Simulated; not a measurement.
CsAuBr3:

```
CELL_PARAMETERS angstrom
-3.87960 3.87960 5.65395
3.87960 -3.87960 5.65395
3.87960 3.87960 -5.65395
ATOMIC_POSITIONS crystal
Au 0.50000 0.50000 0.00000
Au 0.00000 0.00000 0.00000
Cs 0.25000 0.75000 0.50000
Cs 0.75000 0.25000 0.50000
Br 0.28780 0.28780 0.00000
Br 0.71220 0.71220 0.00000
Br 0.77800 0.22200 0.00000
Br 0.77800 0.77800 0.55600
Br 0.22200 0.77800 0.00000
Br 0.22200 0.22200 0.44400
```

```yaml
Program: an electronic-structure code
Task: relaxation of cell and atoms
Functional: BLYP
Dispersion: D3(BJ)
Potentials_or_basis: built-in PAW
Cutoff: "420 eV (not typed: the program's choice for these potentials)"
k_mesh: 5 × 5 × 5
Occupations: fermi-dirac, width 0.05 eV
Spin: no spin polarisation
```

At the start: volume 34.04 Å³/atom.

How do energy, volume and symmetry change on relaxing?

It ends after 5 steps and the volume is 34.32 Å³/atom (+0.8 %); space group I4/mmm (No. 139, to 0.05 Å).

Step by step:
| step | energy change (eV) | largest force (eV/Å) | volume (Å³) |
| --- | --- | --- | --- |
| 1 | 0.0000 | 1.0057 | 340.40 |
| 2 | -0.2567 | 0.0974 | 345.11 |
| 3 | -0.2604 | 0.0141 | 343.83 |
| 4 | -0.2609 | 0.0042 | 343.23 |
| 5 | -0.2613 | 0.0042 | 343.23 |

Final structure:
```
Au Cs Br
1.0
    -3.88850    3.88850    5.67495
     3.88850   -3.88850    5.67495
     3.88850    3.88850   -5.67495
Au Cs Br
2 2 6
Direct
  0.50000 0.50000 0.00000
  0.00000 0.00000 0.00000
  0.25000 0.75000 0.50000
  0.75000 0.25000 0.50000
  0.28050 0.28050 0.00000
  0.71950 0.71950 0.00000
  0.76880 0.23120 0.00000
  0.76880 0.76880 0.53759
  0.23120 0.76880 0.00000
  0.23120 0.23120 0.46241
```

Caveat: the plane-wave basis is chosen anew once the cell has moved, so the energies of steps on either side of that aren't comparable; the PAW data sets come from PBE, with cores solved anew for the run's functional, which leaves a small shift of forces and pressure.

Cost: the BLYP+D3(BJ) cell relaxation behind this (10 atoms in its input) took 73 s of wall time on 4 threads of Arm Neoverse N1, with a peak memory of 1.1 GiB. Command: `dft run input.yaml --threads 4 --pin off --max-ram 11264MiB --backend cpu --events-out ev --progress --plain --runs-dir out`. The host was shared, and the program was a development build.
